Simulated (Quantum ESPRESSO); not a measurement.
The system is ZrPbO3.

```
Pb Zr O
1.0
     4.20893    0.00000    0.00000
     0.00000    4.20893    0.00000
     0.00000    0.00000    4.20893
Pb Zr O
1 1 3
Direct
  0.50000 0.50000 0.50000
  0.00000 0.00000 0.00000
  0.00000 0.50000 0.00000
  0.00000 0.00000 0.50000
  0.50000 0.00000 0.00000
```

The cell is a database's computed one.

Base run:

```yaml
Program: Quantum ESPRESSO 7.5
Functional: r2SCAN
Potentials_or_basis: SG15 PBE 1.2
Cutoff: 1197 eV
Density_cutoff: 4789 eV
k_mesh: 4 × 4 × 4
Occupations: fermi-dirac, width 0.05 eV
Spin: no spin polarisation
```

Its results: band gap on the k mesh 2.51 eV, indirect (least direct gap 2.80 eV); pressure -6.6 GPa.

Problem. The run is repeated on the same cell with these changes: functional from r2SCAN to PBE. What comes out?

Solution. Band gap on the k mesh 2.27 eV, indirect (least direct gap 2.42 eV); pressure -2.5 GPa.

r2SCAN gives the wider gap, since meta-GGAs in the generalised Kohn-Sham scheme recover part of the derivative discontinuity.

Caveats: spin-orbit coupling is left out, which as a rule narrows the gap of such compounds by several tenths of an eV; the potentials were made for another functional, which shifts forces and pressure (some runs).

Wall-clock times with 5 atoms in the input: PBE single point, 11 s on 4 MPI ranks of Arm Neoverse V1; r2SCAN band structure, 8.9 min on 2 MPI ranks of Intel Xeon Platinum 8259CL (Skylake/Cascade Lake). This isn't a like-for-like benchmark. The hosts were shared with other jobs, which can slow a run.
